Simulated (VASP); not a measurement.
The system is TePtSe.

```
Pt Se Te
1.0
     3.90767    0.00000    0.00000
    -1.95383    3.38414    0.00000
     0.00000    0.00000    5.34242
Pt Se Te
1 1 1
Direct
  0.33333 0.66667 0.99249
  0.66667 0.33333 0.75490
  0.00000 0.00000 0.25261
```

The cell comes from a database or a generator and needn't be the stable form of this composition.

Base run:

```yaml
Program: VASP 6.6.1
Functional: LDA
Potentials_or_basis: VASP PAW LDA potentials, release 64 (Pt, Se, Te)
Cutoff: 520 eV
k_mesh: 6 × 6 × 4
Occupations: gaussian, width 0.05 eV
Spin: collinear spin, ferromagnetic start
Starting_moments: "[0.5, 0.0, 0.0] μB"
Hubbard_terms: Pt d U = 8 eV
```

Its results: band gap on the k mesh none (metal or under the smearing width); pressure -9.1 GPa; net moment 0.00 μB per cell; largest force 0.604 eV/Å.

Q: The run is repeated on the same cell with these changes: hubbard terms from Pt d U = 8 eV to Pt d U = 5 eV. What comes out?

A: Band gap on the k mesh none (metal or under the smearing width); pressure -6.9 GPa; net moment 0.00 μB per cell; largest force 0.344 eV/Å.

Run times: of two timed runs behind this (LDA+U single point; inputs of 3 atoms), the shorter needed 25 s of wall time and the longer 27 s, on one MPI rank of Intel Xeon 6975P-C (Granite Rapids). Launch command: `mpirun -np 1 vasp_std > vasp.out`. The hosts were shared with other jobs.
